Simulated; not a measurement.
**GaFe₃: settings compared**

Input:

```yaml
crystal:
  lattice:
    - [3.688587, 0.0, 0.0]
    - [0.0, 3.688587, 0.0]
    - [0.0, 0.0, 3.688587]
  atoms:
    - { symbol: Fe, position: [0.0, 0.5, 0.5] }
    - { symbol: Fe, position: [0.5, 0.0, 0.5] }
    - { symbol: Fe, position: [0.5, 0.5, 0.0] }
    - { symbol: Ga, position: [0.0, 0.0, 0.0] }
  symmetry: { tolerance: 0.0003 }
kpoints:
  mp_grid: { grid: [5, 5, 5], shift: [0, 0, 0] }
magnetization:
  spin_polarized: false
scf:
  occupations: { method: fermi_dirac }
hamiltonian:
  pseudopotentials: { kind: paw }
  xc: pbe
basis:
  ecutwfc: 420
output:
  forces: true
  stress: true
  eigenvalues: true
  write_density: true
  write_potential: true
  elf: true
  volumetric_format: npy
```

Launch command:

```bash
dft run input.yaml --threads 1 --pin off --max-ram 2560MiB --backend cpu --events-out ev --progress --plain --runs-dir out
```

Origin of the cell: a database entry, scaled a little.

The smearing width isn't typed, so it takes its default of 0.1 eV.

Output of this run (shortened):

```
Pseudopotentials: kind: paw
Pseudopotential: Fe, paw, valence charge 16, recommended cutoff 420 eV (normal), Fe.paw
Pseudopotential: Ga, paw, valence charge 13, recommended cutoff 420 eV (normal), Ga.paw
Functional definition: PBE
  exchange = pbe_x(kappa = kappa, mu = beta*pi^2/3)
  correlation = pbe_c(beta = beta)
Crystal: 4 atoms, lattice volume = 50.186 Å³
Basis set: ecut = 420 eV, 949 PW (Γ), exchange–correlation on 50×50×50 points (8 copies of the dense FFT grid, shifted against one another)
Bands: 37, of which v1, the nominal top of the filled ones, is band 31 counted from 1 (30 counted from 0)
Symmetry: 48 space group operations
Space group: Pm-3m (ITA 221), of the structure as read, at distance tolerance 1.1e-3 Å
k-points: 10 of 125
[… 4 lines left out …]
Initial density: superposition of atomic densities (neutral atoms: chi_scale 0, normalization atom), corrected by the library's trained network
Functional: x = pbe(κ = 0.804, μ = 0.219515), c = pbe(β = 0.066725)
SCF iter   1: F=—  HF=-17223.395359 eV  Δρ=3.84e-3  dr2=3.17e-3
SCF iter   2: F=—  HF=-17223.395973 eV  Δρ=1.66e-3  dr2=4.06e-4
SCF iter   3: F=—  HF=-17223.395988 eV  Δρ=6.92e-4  dr2=8.99e-5
SCF iter   4: F=—  HF=-17223.395963 eV  Δρ=2.18e-4  dr2=1.29e-5
SCF iter   5: F=—  HF=-17223.395963 eV  Δρ=7.39e-5  dr2=3.79e-6
SCF iter   6: F=—  HF=-17223.395963 eV  Δρ=2.66e-5  dr2=3.27e-7
SCF iter   7: F=—  HF=-17223.395963 eV  Δρ=1.29e-5  dr2=1.06e-7
SCF iter   8: F=-17223.395963 eV  HF=-17223.395963 eV  Δρ=3.66e-6  dr2=7.42e-9
SCF 1 converged in 8 iterations: F = -17223.395963 eV  dr2 = 7.42e-9
SCF converged after 8 iterations
Free energy (F): -17223.395963 eV
Harris-Foulkes:  -17223.395963 eV  (|F-HF|=4.57e-9)
Internal energy: -17223.021383 eV  (E = F + TS)
E sigma→0 (E₀):  -17223.208673 eV
Entropy (-TS):   -0.374579 eV (-93.645 meV/atom)
Fermi energy:    16.191577 eV
--- Per-component energies (eV) ---
  E_band       = -686.125505
  E_kinetic    = 1168.664462
  E_local      = -8099.894074  (includes V_loc(G=0)·N_el)
  E_nonlocal   = 1077.312316
  E_hartree    = 3492.744413
  E_xc         = -421.803307
  E_vxc        = -512.258690  (∫ρ·V_xc dr)
  E_paw        = -6085.273472  (= ΣΔE_a)
  E_vpaw       = -1305.437596  (= ΣTr[D̂ρ^β])
  E_aug_tail   = 0.002772  (compensation charges beyond the density's cutoff)
  E_ewald      = -8354.774493
  E_smearing   = -0.374579  (= −TS)
  Σ components = -17223.395963   (vs F -17223.395963, Δ=0.00e0)
--- Forces (eV/Å), atoms counted from 1 ---
  atom   1  Fe     0.000000    -0.000000    -0.000000
  atom   2  Fe     0.000000    -0.000000    -0.000000
  atom   3  Fe     0.000000    -0.000000    -0.000000
  atom   4  Ga    -0.000000     0.000000     0.000000
  max |Σ_I F_I| component: 0.0 eV/Å
--- Stress (GPa, compression-positive) ---
      -17.794602       0.000000       0.000000
        0.000000     -17.794602       0.000000
        0.000000       0.000000     -17.794602
  P = ⅓ Tr σ = -17.7946 GPa (-177.946 kbar)
```

The same input was run again with these changes:

1. `kpoints.mp_grid.grid` [5, 5, 5] → [3, 3, 3]
2. `crystal.symmetry` { tolerance: 0.0003 } → { detect: false }
3. `scf.n_extra_bands` default → 16
4. `accuracy` default → low; `hamiltonian.hubbard` default → { sites: [{ species: Fe, l: d, u_eff: 2.0 }], double_counting: amf }; `scf.occupations.width` default → 0.01

```csv
run,end,SCF iterations,P (GPa),max force component (eV/Å),gap on mesh (eV),moment (μB),ΔE(σ→0) (meV/atom)
base,converged,8,-17.79,0.000,none,–,0
1,converged,9,-17.44,0.000,none,–,4.44
2,converged,8,-17.79,0.000,none,–,0.00
3,converged,7,-17.80,0.000,none,–,0.00
4,converged,20,-18.38,0.000,none,–,–
```

Energies are compared only where functional, datasets, charge and starting cell are the same.

Not properties of the system: run 1 (too coarse or loose: `kpoints.mp_grid.grid` = [3, 3, 3]), run 4 (too coarse or loose: `accuracy` = low).

Caveats of the base run: no spin polarisation, so a magnetic state may lie lower; the k mesh is coarse if the cell is a metal.

Time of the base run: 2.3 s on 1 thread of Arm Neoverse V1, on a shared host, peak memory 0.31 GiB, from the program's own first density.
